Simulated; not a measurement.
**Ni2Ge: how the free axis answers a strain**

Ni2Ge, P6_3/mmc, a = 3.972 Å, c = 5.014 Å. The structure is a Materials Project entry; whether it is the stable form wasn't checked. The program: PBEsol, PAW, 420 eV, Γ-centred 12×12×8 mesh on 6 atoms, Gaussian smearing 0.10 eV; no spin polarisation. Series: uniaxial strain along a, with b, c and atoms relaxed; x is the strain in per cent. y is the change of c in per cent of 5.014 Å.

```tsv
x (%)	y (%)
-3.0	0.22
-2.0	0.19
-1.0	0.12
0.0	0.00
1.0	?
2.0	-0.27
3.0	-0.43
```

Q: Fit y = c1 x + c2 x² to the other rows, say what c1 measures, and predict the missing y.

A: Least squares on the rows shown. y = −0.1112 x − 0.01129 x². So −c1 = 0.111 is Poisson's ratio for this pair of axes. Along b the same runs (not shown) give 0.36. With a term in x³ added, the coefficient of x becomes -0.1239, 11 % more, which shows how far this figure hangs on the form. At x = 1.0 the fit asked for gives -0.12 %. The run gave -0.12 %, the same to the digits shown.

Wall times with 6 atoms in the input, where recorded: PBEsol single point, 20 s on one thread of Arm Neoverse V2; PBEsol cell relaxation (6 runs), 3.3 to 7.8 min each on one thread of virtual AMD Turin (Zen 5). This isn't a like-for-like benchmark. The hosts were shared with other jobs. The program was a development build.
